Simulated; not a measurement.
Suppose TiRu takes space group Fm-3m (No. 225), with Ti on 4a; Ru on 4b. Recipe of this trial structure of TiRu: species swapped into a database cell of WN, with Ti on the W sites and Ru on the N sites.

The calculation used DFT PBE, scalar-relativistic, plane waves, PAW. Cutoff 420 eV, Γ-centred mesh, Gaussian smearing, no spin polarisation.

The zero of energy is the elements' standard structures at the same level; no fitted shifts are applied.

Task: Predict the relaxed structure.

Result:

Space group Fm-3m (No. 225). a = 5.067 Å, b = 5.067 Å, c = 5.067 Å, α = 90.00°, β = 90.00°, γ = 90.00°
```
atom  site  symmetry       x       y       z
  Ti    4a      m-3m  0.0000  0.0000  0.0000
  Ru    4b      m-3m  0.5000  0.0000  0.0000
```

It has the rock salt type. Ti is surrounded by 6 Ru at 2.53 Å; around Ru lie 6 Ti at 2.53 Å.

Task: Where does its energy lie, and is it a metal?

Result: The energy over the elements is +0.14 eV/atom. The gap on the 18×18×18 mesh of the 2-atom cell is 0 eV (a metal). The separate elements lie lower, so it is unstable against them.

The last run used Gaussian smearing of 0.10 eV. A structure relaxed within its symmetry needn't be a true minimum. Another cell of TiRu relaxed alike, in Pm-3m (a cell as deposited in COD), lies 0.89 eV/atom lower, so this cell isn't the stable form at this level.

Wall-clock times with 2 atoms in the input, where recorded: PBE single point (2 runs), 1.5 to 5.3 s each; PBE cell relaxation (3 runs), 13 to 52 s each. They ran on one thread of AMD EPYC (Zen 3). The times give a sense of scale, and aren't a controlled comparison. The hosts were shared, and the program was a development build.
